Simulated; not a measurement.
Hf:

```
Hf
1.0
     3.19670    0.00000    0.00000
    -1.59835    2.76842    0.00000
     0.00000    0.00000    5.05780
Hf
2
Direct
  0.66667 0.33333 0.75000
  0.33333 0.66667 0.25000
```

Program: an electronic-structure code. Alike in all runs: potentials or basis all-electron LAPW, scalar-relativistic; no spin polarisation; cell as given. Hardware: 1 thread of Arm Neoverse V1, with other jobs on the host.

Order these runs on this cell by their wall time, lowest first.
A. task band structure; level r2SCAN; k mesh 10 × 10 × 5; cutoff (eV) 213; smearing fermi-dirac 0.05 eV; basis error allowed 0.001 eV/atom; mesh quality not flagged
B. task single point; level PBE; k mesh 10 × 10 × 5; cutoff (eV) 213; smearing gaussian 0.022 eV; basis error allowed 0.001 eV/atom; mesh quality not flagged
C. task single point; level PBE; k mesh 6 × 6 × 3; cutoff (eV) 196; smearing fermi-dirac 0.06 eV; basis error allowed 0.002 eV/atom; mesh quality coarse

C (5.8 s), B (15 s), A (32 s).

Caveats: some runs use coarse meshes; the k mesh is thin for a metal, which can move the energy by tens of meV per atom (some runs).

Not every run made on this cell is shown here.
